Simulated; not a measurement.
A 5-atom cell of Li₂ZrN₂ (P-3m1) from a materials database, relaxed with r2SCAN in a plane-wave code: space group P-3m1 (No. 164), trigonal; conventional cell a = 3.279 Å, c = 5.428 Å, 10.11 Å³ an atom. Li is surrounded by 4 N at 2.09–2.13 Å; Zr is surrounded by 6 N at 2.25 Å; N is surrounded by 4 Li at 2.09–2.13 Å and 3 Zr at 2.25 Å. The primitive cell holds 5 atoms in 50.54 Å³. Calculated for a static, non-magnetic cell.

Computed values: PBE gives a gap of 1.74 eV and PBE0 (25 % exact exchange) 3.48 eV; one over PBE's mean ε∞ is 0.132. HSE06 (6×6×4) gives a least gap of 2.77 eV and a least direct gap of 3.54 eV.

What is the density?
The cell holds 2 Li, 1 Zr, 2 N: M = 2×6.940 + 1×91.224 + 2×14.007 = 133.12 u in V = 50.54 Å³. ρ = 1.66054 × M/V = 1.66054 × 133.12/50.54 = 4.374 g/cm³, for the static r2SCAN lattice.

Taking the gap as linear in the share of unscreened exchange, estimate the gap of the hybrid whose share is 1/ε∞.
The slope is (3.48 − 1.74)/0.25 = 6.96 eV per unit share, so E_g ≈ 1.74 + 6.96 × 0.132 = 2.66 eV. The run with that share gives 2.64 eV (6×6×4 mesh), -0.02 eV from the straight line.

At what wavelength does absorption set in by HSE06, excitons left aside?
λ = 1239.84 eV nm/E: 448 nm for the least gap, where it needs phonons and is weak, and 350 nm for direct transitions.

The runs are scalar-relativistic, without spin-orbit coupling.

The meshes of the hybrids are coarse, so their gaps aren't converged to the digits shown.

Cost: 8 timed runs behind this (inputs of 5 atoms) needed 0.72 to 32 s of wall time each (median 8.5 s), on 4 threads of AMD EPYC 9R45 (Zen 5). Among them: PBE band structure, 0.82 s; PBE relaxation, 3.4 s; r2SCAN relaxation, 4.6 s; PBE0 single point, 21 s; HSE06 single point, 21 s. The times give a sense of scale, and aren't a controlled comparison. The hosts were shared, so the times are rough. The program was a development build.
